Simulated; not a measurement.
# KRb₂InF₆: settings compared

Run with:

```bash
dft run input.yaml --threads 1 --pin off --max-ram 2560MiB --backend cpu --events-out ev --progress --plain --runs-dir out
```

input.yaml:

```yaml
crystal:
  lattice:
    - [0.0, 4.556287, 4.556287]
    - [4.556287, 0.0, 4.556287]
    - [4.556287, 4.556287, 0.0]
  atoms:
    - { symbol: In, position: [0.0, 0.0, 0.0] }
    - { symbol: K, position: [0.5, 0.5, 0.5] }
    - { symbol: Rb, position: [0.25, 0.25, 0.25] }
    - { symbol: Rb, position: [0.75, 0.75, 0.75] }
    - { symbol: F, position: [0.228, 0.228, 0.772] }
    - { symbol: F, position: [0.772, 0.772, 0.228] }
    - { symbol: F, position: [0.772, 0.228, 0.228] }
    - { symbol: F, position: [0.228, 0.772, 0.772] }
    - { symbol: F, position: [0.228, 0.772, 0.228] }
    - { symbol: F, position: [0.772, 0.228, 0.772] }
  symmetry: { tolerance: 0.0003 }
kpoints:
  mp_grid: { grid: [4, 4, 4], shift: [0, 0, 0] }
magnetization:
  spin_polarized: false
scf:
  occupations: { method: fermi_dirac }
hamiltonian:
  pseudopotentials: { kind: paw }
  xc: pbe
basis:
  ecutwfc: 420
output:
  forces: true
  stress: true
  eigenvalues: true
```

Origin of the cell: a database entry, scaled a little.

The smearing width isn't typed, so it takes its default of 0.1 eV.

Output of this run (shortened):

```
Pseudopotentials: kind: paw
Pseudopotential: In, paw, valence charge 13, recommended cutoff 420 eV (normal), In.paw
Pseudopotential: K, paw, valence charge 9, recommended cutoff 420 eV (normal), K.paw
Pseudopotential: Rb, paw, valence charge 9, recommended cutoff 420 eV (normal), Rb.paw
Pseudopotential: F, paw, valence charge 7, recommended cutoff 420 eV (normal), F.paw
Functional definition: PBE
  exchange = pbe_x(kappa = kappa, mu = beta*pi^2/3)
  correlation = pbe_c(beta = beta)
Crystal: 10 atoms, lattice volume = 189.175 Å³
Basis set: ecut = 420 eV, 3695 PW (Γ), exchange–correlation on 90×90×90 points (8 copies of the dense FFT grid, shifted against one another)
Bands: 51, of which v1, the nominal top of the filled ones, is band 41 counted from 1 (40 counted from 0)
Symmetry: 48 space group operations
[… 10 lines left out …]
Initial density: superposition of atomic densities (neutral atoms: chi_scale 0, normalization atom), corrected by the library's trained network
Functional: x = pbe(κ = 0.804, μ = 0.219515), c = pbe(β = 0.066725)
SCF iter   1: F=—  HF=-18531.005020 eV  Δρ=4.17e-4  dr2=9.69e-5  defer=7
SCF iter   2: F=—  HF=-18531.006893 eV  Δρ=2.60e-4  dr2=5.89e-5  defer=9
SCF iter   3: F=—  HF=-18531.007028 eV  Δρ=1.21e-4  dr2=8.17e-6  defer=2
SCF iter   4: F=—  HF=-18531.007118 eV  Δρ=3.58e-5  dr2=1.61e-6  defer=2
SCF iter   5: F=—  HF=-18531.007122 eV  Δρ=1.52e-5  dr2=3.09e-7  defer=2
SCF iter   6: F=-18531.007122 eV  HF=-18531.007122 eV  Δρ=1.83e-6  dr2=6.25e-9
SCF 1 converged in 6 iterations: F = -18531.007122 eV  dr2 = 6.25e-9
SCF converged after 6 iterations
Free energy (F): -18531.007122 eV
Harris-Foulkes:  -18531.007122 eV  (|F-HF|=2.26e-9)
Internal energy: -18531.007122 eV  (E = F + TS)
E sigma→0 (E₀):  -18531.007122 eV
Fermi energy:    4.526037 eV
--- Per-component energies (eV) ---
  E_band       = -520.724296
  E_kinetic    = 2129.072994
  E_local      = -7122.482469  (includes V_loc(G=0)·N_el)
  E_nonlocal   = 1171.945646
  E_hartree    = 2634.626812
  E_xc         = -1092.205864
  E_vxc        = -1154.285449  (∫ρ·V_xc dr)
  E_paw        = -11383.725823  (= ΣΔE_a)
  E_vpaw       = -814.240776  (= ΣTr[D̂ρ^β])
  E_aug_tail   = 0.012455  (compensation charges beyond the density's cutoff)
  E_ewald      = -4868.250874
  E_smearing   = -0.000000  (= −TS)
  Σ components = -18531.007122   (vs F -18531.007122, Δ=0.00e0)
--- Forces (eV/Å), atoms counted from 1 ---
  atom   1  In    -0.000000     0.000000     0.000000
  atom   2  K      0.000000     0.000000    -0.000000
  atom   3  Rb    -0.000000    -0.000000     0.000000
  atom   4  Rb    -0.000000    -0.000000     0.000000
  atom   5  F      0.000000     0.000000     0.141337
  atom   6  F      0.000000    -0.000000    -0.141337
  atom   7  F      0.141337    -0.000000    -0.000000
  atom   8  F     -0.141337    -0.000000     0.000000
  atom   9  F     -0.000000     0.141337     0.000000
  atom  10  F      0.000000    -0.141337     0.000000
  max |Σ_I F_I| component: 8.31e-17 eV/Å
--- Stress (GPa, compression-positive) ---
        2.535586      -0.000000       0.000000
       -0.000000       2.535586      -0.000000
       -0.000000      -0.000000       2.535586
  P = ⅓ Tr σ = 2.5356 GPa (25.356 kbar)
```

The same input was run again with these changes:

1. `total_charge` default → -1
2. `basis.ecutrho_ratio` default → 12
3. `scf.convergence.dr2_threshold` default → 0.0001

| run | end | SCF iterations | P (GPa) | max force component (eV/Å) | gap on mesh (eV) | moment (μB) | ΔE(σ→0) (meV/atom) |
| --- | --- | --- | --- | --- | --- | --- | --- |
| base | converged | 6 | 2.54 | 0.141 | 5.52 | – | 0 |
| 1 | converged | 8 | – | 1.306 | – | – | – |
| 2 | converged | 6 | 2.54 | 0.141 | 5.52 | – | -0.01 |
| 3 | converged | 6 | 2.54 | 0.141 | 5.52 | – | 0.00 |

Energies are compared only where functional, datasets, charge and starting cell are the same.

Run 1: charged cell with a uniform background, whose pressure depends on convention; no moments, though an odd count or open d shells may carry them.
Run 3: the SCF threshold is loose for forces.

Time of the base run: 4.7 s on 1 thread of Arm Neoverse V1, with other jobs on the host, peak memory 0.44 GiB, from the program's own first density.
